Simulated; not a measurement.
A plane-wave DFT run (scalar-relativistic PAW potentials unless the input names others): input and command.

```yaml
crystal:
  lattice:
    - [1.6062613925, 0.9273754474, 6.0731441812]
    - [-1.6062613925, 0.9273754474, 6.0731441812]
    - [0.0, -1.8547508947, 6.0731441812]
  atoms:
    - { symbol: K, position: [0.0, 0.0, 0.0] }
    - { symbol: Sc, position: [0.5, 0.5, 0.5] }
    - { symbol: O, position: [0.7735071089, 0.7735071089, 0.7735071089] }
    - { symbol: O, position: [0.2264928911, 0.2264928911, 0.2264928911] }
basis:
  ecutwfc: "400 K"
kpoints:
  mp_grid: { grid: [9, 9, 9] }
hamiltonian:
  xc: pbe
scf:
  occupations: { method: gaussian, width: 0.02 }
  max_iter: 60
output:
  forces: true
  eigenvalues: true
  stress: true
```

```bash
dft run input.yaml --threads 1 --pin off --max-ram 2560MiB --backend cpu --events-out ev --progress --plain --runs-dir out
```

Question: What will the program do with this input?

Answer: The program refuses it, because of a cutoff in the wrong unit (basis.ecutwfc: 420 → "400 K"). With the sound run's settings it is accepted.

Abridged log:
```
Error: inconsistent input (basis.ecutwfc, kpoints): the smallest per-k basis holds n_pw = 0 plane waves (k-point 1, counted from 0 among those solved) but the deck needs at least 17 band(s) per channel, and no run solves more bands than the smallest per-k basis has plane waves; raise basis.ecutwfc until the smallest per-k basis, which caps the automatic band count, holds at least 17 plane waves
```